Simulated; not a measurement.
VSe2:

```xyz
3
Lattice="3.3550 0.0000 0.0000 -1.6775 2.9055 0.0000 0.0000 0.0000 6.1340" Properties=species:S:1:pos:R:3 pbc="T T T"
Se    1.6775    0.9685    4.6005
Se    0.0000    1.9370    1.5335
V     0.0000    0.0000    0.0000
```

| Item | Value |
| --- | --- |
| Program | unnamed code |
| Task | relaxation of cell and atoms |
| Functional | PBEsol |
| Potentials or basis | built-in PAW |
| Cutoff | 420 eV (not typed: the program's choice for these potentials) |
| k mesh | 9 × 9 × 5 |
| Occupations | fermi-dirac, width 0.05 eV |
| Spin | collinear spin, ferromagnetic start |
| Starting moments | [0.0, 0.0, 2.0] μB |
| Hubbard terms | V d U = 2 eV |

At the start: volume 19.93 Å³/atom.

**Question.** Where does the relaxation end?

**Answer.** It ends after 16 steps and the volume is 19.95 Å³/atom (+0.1 %); space group C2/m (No. 12, to 0.05 Å); moment 1.19 μB per cell.

Step by step:
```csv
step,energy change (eV),largest force (eV/Å),volume (Å³)
1,0.0000,0.3691,59.79
2,-0.0131,0.0863,59.85
3,-0.0145,0.0051,60.47
4,-0.0148,0.0023,60.21
5,-0.0155,0.0077,59.43
6,-0.0155,0.0006,59.67
7,-0.0155,0.0005,59.67
8,-0.0211,0.0594,59.67
9,-0.0369,0.1001,60.08
10,-0.0430,0.0886,60.09
11,-0.0441,0.0038,59.98
12,-0.0442,0.0033,59.90
13,-0.0444,0.0033,59.90
14,-0.0444,0.0010,59.86
15,-0.0444,0.0010,59.86
16,-0.0444,0.0010,59.86
```

Final structure:
```
Se V
1.0
     3.36181    0.09572    0.01230
    -1.59801    2.95928   -0.01230
     0.02248   -0.01298    5.92575
Se V
2 1
Direct
  0.66689 0.33311 0.74195
  0.33311 0.66689 0.25805
  0.00000 0.00000 0.00000
```

Caveat: the magnetic or orbital state may not be the lowest; the plane-wave basis is chosen anew once the cell has moved, so the energies of steps on either side of that aren't comparable; this functional lacks dispersion, which binds the layers, so the pressure and a relaxed spacing across them are unreliable; the PAW data sets come from PBE, with cores solved anew for the run's functional, which leaves a small shift of forces and pressure.

Cost: the PBEsol+U cell relaxation behind this (3 atoms in its input) took 7.7 min of wall time on 2 threads of Arm Neoverse V2, with a peak memory of 1.9 GiB. Launch command: `dft run input.yaml --threads 2 --pin off --max-ram 5632MiB --backend cpu --events-out ev --progress --plain --runs-dir out`. The host was shared, and the program was a development build.
